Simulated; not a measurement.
Input and command of a plane-wave DFT calculation:

```yaml
crystal:
  lattice:
    - [3.48734955, 0.0, 0.0]
    - [0.0, 3.48734955, 0.0]
    - [0.0, 0.0, 11.38042621]
  atoms:
    - { symbol: Ge, position: [0.0, 0.0, 0.5] }
    - { symbol: Ge, position: [0.5, 0.5, 0.0] }
    - { symbol: S, position: [0.0, 0.5, 0.87654366] }
    - { symbol: S, position: [0.0, 0.5, 0.37654366] }
    - { symbol: S, position: [0.5, 0.0, 0.62345634] }
    - { symbol: S, position: [0.5, 0.0, 0.12345634] }
basis:
  ecutwfc: 420
kpoints:
  mp_grid: { grid: [2, 2, 1] }
hamiltonian:
  xc: pbe
scf:
  occupations: { method: gaussian, width: 0.02 }
output:
  forces: true
  stress: true
  eigenvalues: true
relax:
  adjacent_minimum: "off"
  f_tol: 0.01
  max_steps: 60
  cell: { stress_tol: 0.05 }
```

```bash
dft run input.yaml --threads 1 --pin off --max-ram 2560MiB --backend cpu --events-out ev --progress --plain --runs-dir out
```

Processor: Intel(R) Xeon(R) Platinum 8259CL CPU @ 2.50GHz (Skylake/Cascade Lake), 1 thread, on a host shared with other jobs.

Q: How long does it run, and how much memory does it take?

A: About 19 s on 1 thread of Intel(R) Xeon(R) Platinum 8259CL CPU @ 2.50GHz (Skylake/Cascade Lake), with other jobs on the host, peak memory 0.43 GiB. It solves 32 bands at 3 k points (the mesh reduced by the symmetry that the task leaves, which can be less than the crystal's) with about 3547 plane waves (on the last cell), in 94 SCF iterations over 13 ionic steps.
